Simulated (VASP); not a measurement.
Runs of VASP 6.6.1 on Bi2Te2Se. Symmetry: R-3m, No. 166, trigonal system. The conventional cell has a = 4.322 Å, b = 4.322 Å, c = 31.757 Å, α = 90.00°, β = 90.00°, γ = 120.00°. Bi (site symmetry 3m) is surrounded by 3 Te at 3.05 Å and 3 Se at 3.11 Å. Te (site symmetry 3m) is surrounded by 3 Bi at 3.05 Å. Around Se (site symmetry -3m) lie 6 Bi at 3.11 Å. The cell is a database's computed one.

| level | potentials or basis | gap on the mesh (eV) | pressure (GPa) | largest force (eV/Å) |
| --- | --- | --- | --- | --- |
| TB-mBJ | VASP PAW PBE potentials, release 64 (Bi_d, Te, Se) | (b) | - | - |
| PBE | VASP PAW PBE potentials, release 64 (Bi_d, Te, Se) | 0.46 | 0.9 | 0.15 |
| LDA | VASP PAW LDA potentials, release 64 (Bi_d, Te, Se) | (c) | (a) | 0.10 |
| PBEsol | VASP PAW PBE potentials, release 64 (Bi_d, Te, Se) | 0.39 | -1.4 | 0.06 |

Alike in all rows: task band structure; no spin polarisation; cell as given; k mesh 8 × 8 × 8; cutoff (eV) 520; smearing gaussian 0.02 eV.

**Question.** Fill in the values left out.

**Answer.** (a) -2.5; (b) 0.95; (c) 0.35.

Caveats: spin-orbit coupling is left out, which as a rule narrows the gap of such compounds by several tenths of an eV; the PAW data sets were made with another functional, which shifts forces and pressure a little (some runs).

A k mesh can miss the band edges, and the runs leave out spin-orbit coupling on Bi, Se, Te.

Wall-clock times with 5 atoms in the input: PBE band structure, 19 min; PBEsol band structure, 20 min; LDA band structure, 20 min; TB-mBJ band structure, 56 min. They ran on 2 MPI ranks of Intel Xeon 6975P-C (Granite Rapids). Launch command: `mpirun -np 2 vasp_std > vasp.out`. Each time covers all that its run computed. The hosts were shared with other jobs.
